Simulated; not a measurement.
Fe under changes of volume

One of the cells (12.172 Å³/atom); the others are scaled copies at fixed shape and fractional positions:

```
CELL_PARAMETERS angstrom
2.41537 0.00000 0.00000
1.20126 2.35867 0.00000
0.00726 -0.00016 4.27309
ATOMIC_POSITIONS crystal
Fe 0.13700 0.22948 0.25000
Fe 0.86300 0.77052 0.75000
```

This isn't the form of Fe at room conditions, which is bcc.

| Item | Value |
| --- | --- |
| Program | unnamed code |
| Functional | r2SCAN |
| Potentials or basis | built-in PAW |
| Cutoff | 500 eV (not typed: the program's choice for these potentials) |
| k mesh | 12 × 11 × 6 |
| Occupations | fermi-dirac, width 0.05 eV |
| Spin | collinear spin, ferromagnetic start |
| Starting moments | [3.0, 3.0] μB |

| volume (Å³/atom) | energy over the lowest point (meV/atom) | pressure (GPa) | moment (μB per cell) | largest force (eV/Å) |
| --- | --- | --- | --- | --- |
| 11.442 | ? | ? | ? | ? |
| 11.685 | 11.95 | 7.7 | 5.53 | 0.035 |
| 11.929 | 3.29 | 3.9 | 5.58 | 0.031 |
| 12.172 | 0.00 | 0.5 | 5.63 | 0.029 |
| 12.415 | 1.63 | -2.7 | 5.67 | 0.025 |
| 12.659 | 8.12 | -5.8 | 5.69 | 0.020 |
| 12.902 | 19.07 | -8.5 | 5.70 | 0.017 |

Question: What does the run at 11.442 Å³/atom give?

Answer: Energy over the lowest point 26.80 meV/atom; pressure 11.9 GPa; moment 5.48 μB per cell; largest force 0.042 eV/Å.

Worked out: A Birch-Murnaghan fit of order 3 (a polynomial in V^(-2/3)) to the other rows has its minimum at 12.21 Å³/atom with B0 = V·E''(V) = 165 GPa (rough, since the energies scatter) at fixed shape and positions, which overstates the stiffness. It gives 26.08 meV/atom at 11.442 Å³/atom, against the run's 26.80, and -dE/dV = 11.2 GPa, against 11.9. A parabola through the other rows of the moment, of slope 0.307 μB per Å³/atom there, extrapolates to 5.46 μB, against the run's 5.48.

Energies are extrapolated to zero smearing.

Caveats: the magnetic or orbital state may not be the lowest; the PAW data sets come from PBE, with cores solved anew for the run's functional, which leaves a small shift of forces and pressure.

Run times: 7 timed runs behind this (r2SCAN single point; inputs of 2 atoms) needed 81 to 97 s of wall time each (median 89 s), on 2 threads of Intel Xeon at 2.5 GHz (Skylake/Cascade Lake). Launch command: `dft run input.yaml --threads 2 --pin off --max-ram 5632MiB --backend cpu --events-out ev --progress --plain --runs-dir out`. The hosts were shared, and the program was a development build.
